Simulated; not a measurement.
## Charge transition levels of the Na on the Cd site in CdTe, term by term

Theory: DFT PBE, scalar-relativistic, plane waves, PAW. (420 eV cutoff, 3×3×3 k-mesh, Gaussian smearing of 0.01 eV, collinear spin in charge 0 alone)

Host crystal, relaxed:

```
Cd Te
1.0
     0.00000    3.30963    3.30963
     3.30963    0.00000    3.30963
     3.30963    3.30963    0.00000
Cd Te
1 1
Direct
  0.00000 0.00000 0.00000
  0.75000 0.75000 0.75000
```

The Na on the Cd site was set at (0.000, 0.000, 0.000) of the host cell, in a supercell of 16 sites (580 Å³), relaxed at fixed cell in each charge q, from a start with the atoms near it displaced at random. The host's Kohn–Sham gap is 0.58 eV and its static dielectric constant 12.6 (mean). For each charge: the supercell's free energy over the neutral one with q electrons exchanged at the valence band top, F(q) − F(0) + qE_v; the image-charge term; and the term that aligns the potential far from the defect with the host's.

Spin-orbit coupling is left out, which matters for the bands and energies of heavy elements.

```csv
q,F(q) − F(0) + qE_v (eV),image charge (eV),alignment (eV)
0,0.000,0.000,0.000
-1,-0.484,0.198,0.400
```

**Question.** Add the terms and find the levels between neighbouring charges, ε(q/q′) = [A(q′) − A(q)]/(q − q′), with and without the two corrections.

**Answer.** A(q): 0.000 eV for 0, 0.114 eV for -1.
```csv
level,corrected (eV over E_v),uncorrected (eV)
(0/-1),0.11,-0.48
```

As a check, a point charge in a simple cubic cell of this volume has q²αe²/(2εL) = 0.194 q² eV (e² = 14.40 eV Å, α = 2.837, L = 8.34 Å); the shape of the real cell can change it somewhat. The term grows as q², so it pushes donor levels down and acceptor levels up. The program doubts the alignment for q = -1, so levels beside it are uncertain by about that term.

**Question.** Which of these charges is lowest with the Fermi level at the valence band top, at mid-gap and at the conduction band bottom?

**Answer.** The line A(q) + qE_F that lies lowest gives the charge: 0 at E_F = 0.00 eV, -1 at E_F = 0.29 eV, -1 at E_F = 0.58 eV. In charge 0 the cell has partly filled levels, from a carrier spread over the host's bands, a defect level that the small cell broadens into a band, or a degenerate defect level, so the levels beside it are doubtful. Without the alignment that the program doubts, the level (0/-1) would lie at -0.29 eV, outside the gap, so these runs don't decide whether the defect changes charge there. Charges beyond those computed could lie lower near the band edges.

**Question.** The neutral defect forms at 0.44 eV with atoms taken from and returned to the elements. What are the formation energies at those three Fermi levels, and what share of sites would hold the defect at 1200 K with E_F at mid-gap, if the host still stood at that temperature?

**Answer.** E_f = E_f(0) + A(q) + qE_F = 0.44, 0.27, -0.03 eV. With E_f this low the dilute formula fails: the defect would form in large numbers and pin the Fermi level, or these chemical potentials lie outside the host's range of stability. Both elements stand at their elemental potentials, a limit that the host or competing compounds often put out of reach. The small cell and the narrow Kohn–Sham gap leave errors of tenths of an eV or more.

Cost: 3 runs of about 48 core-minutes in all, on Intel Xeon Processor @ 2.70GHz (shared hosts).